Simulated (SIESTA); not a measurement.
Runs of SIESTA 5.4.2 on LaS. Symmetry: Fm-3m, No. 225, cubic system. The conventional cell has a = 5.854 Å, b = 5.854 Å, c = 5.854 Å, α = 90.00°, β = 90.00°, γ = 90.00°. La (site symmetry m-3m) has 6 S at 2.93 Å as nearest neighbours. S (site symmetry m-3m) is surrounded by 6 La at 2.93 Å. 

```tsv
task	level	potentials or basis	cell	k mesh	displacement	polarization grid	optimiser	force tolerance	stress tolerance (GPa)	grid cutoff	energy shift	other keys	gap on the mesh (eV)	pressure (GPa)	relaxed volume (Å³/atom)
single point	PBE	PseudoDojo 0.4 standard (PBE files), DZP (energy shift 0.002 Ry; radii capped at 9.5 bohr)	as given	8 × 8 × 8	-	-	-	-	-	800 Ry	0.002 Ry	-	none	(a)	-
single point	PBE	PseudoDojo 0.4 standard (PBE files), DZP (energy shift 0.002 Ry; radii capped at 9.5 bohr)	atoms moved at random, drawn with an rms of 0.05 Å	8 × 8 × 8	-	-	-	-	-	800 Ry	0.002 Ry	-	none	4.8	-
relaxation of cell and atoms	VV10	unnamed-code NC with PseudoDojo 0.4 standard (PBE files), DZP (energy shift 0.01 Ry)	relaxed	6 × 6 × 6	-	-	Broyden	0.01 eV/Å	0.05	1200 Ry	0.01 Ry	-	none	0.0	26.49
relaxation of cell and atoms	vdW-DF2	SG15 1.2 NC or PseudoDojo by element (PBE files), DZP (energy shift 0.002 Ry)	relaxed	8 × 8 × 8	-	-	Broyden	0.04 eV/Å	-	800 Ry	0.002 Ry	-	none	0.0	28.43
```

Alike in all rows: no spin polarisation; smearing fermi-dirac 0.05 eV.

Estimate the missing entries.

(a) 4.6.

Caveats: semicore shells carry a single zeta, which can move pressures by several GPa and volumes by a few percent; the basis of atomic orbitals isn't converged, which shifts pressures, moduli and gaps; the potentials were made for another functional, which shifts forces and pressure (some runs); the non-local part is tabulated coarsely and may be off by about a percent (some runs); the volume moved by +13 % from the deposited cell, more than functionals usually miss (some runs).

A k mesh can miss the band edges, and the runs leave out spin-orbit coupling on La.

A gap of «none» marks a metal or a gap under the smearing width.

Wall time of the runs with 2 atoms in the input: PBE single point (2 runs), 49 to 51 s each on one thread of Arm Neoverse V2; vdW-DF2 cell relaxation, 3.5 min on one thread of Arm Neoverse V2; VV10 cell relaxation, 4.3 min on one thread of Intel Xeon 6975P-C (Granite Rapids). Launch command: `siesta LaS.fdf > LaS.out 2>&1`. The times give a sense of scale, and aren't a controlled comparison. The hosts were shared, so the times are rough.
